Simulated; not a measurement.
# MnSe: the effect of functional

Crystal: MnSe.

```
Se Mn
1.0
     0.00000    2.96707    2.96707
     2.96707    0.00000    2.96707
     2.96707    2.96707    0.00000
Se Mn
1 1
Direct
  0.75000 0.75000 0.75000
  0.00000 0.00000 0.00000
```

The cell isn't the ideal one: volume scaled by 1.06.

Alike in all runs:

```yaml
Program: an electronic-structure code
Task: single point
Potentials_or_basis: built-in PAW
k_mesh: 8 × 8 × 8
Occupations: fermi-dirac, width 0.05 eV
Spin: collinear spin, ferromagnetic start
Starting_moments: "[0.0, 4.0] μB"
```

```tsv
functional	cutoff	gap on the mesh (eV)	pressure (GPa)	moment (μB)
LDA	420 eV (not typed: the program's choice for these potentials)	?	?	?
PBEsol	420 eV (not typed: the program's choice for these potentials)	none	-2.6	4.97
r2SCAN	500 eV (not typed: the program's choice for these potentials)	0.86	-0.3	5.00
```

**Question.** What does the run with functional LDA give?

**Answer.** gap on the mesh none; pressure -5.1 GPa; moment 4.90 μB.

Caveats: a cell with one magnetic atom can't hold antiferromagnetic order, which such compounds often take; the PAW data sets come from PBE, with cores solved anew for the run's functional, which leaves a small shift of forces and pressure; semilocal functionals often make such compounds metallic where correlation or magnetic order opens a gap, which also shifts bond lengths (some runs); the magnetic or orbital state may not be the lowest (some runs).

A k mesh can miss the band edges.

A gap of «none» marks a metal or a gap under the smearing width.

Wall times with 2 atoms in the input: PBEsol single point, 5.6 s on 2 threads of Arm Neoverse V2; LDA single point, 6.8 s on 2 threads of Arm Neoverse V1; r2SCAN single point, 20 s on one thread of Intel Xeon at 2.3 GHz. The times give a sense of scale, and aren't a controlled comparison. The hosts were shared with other jobs. The program was a development build.
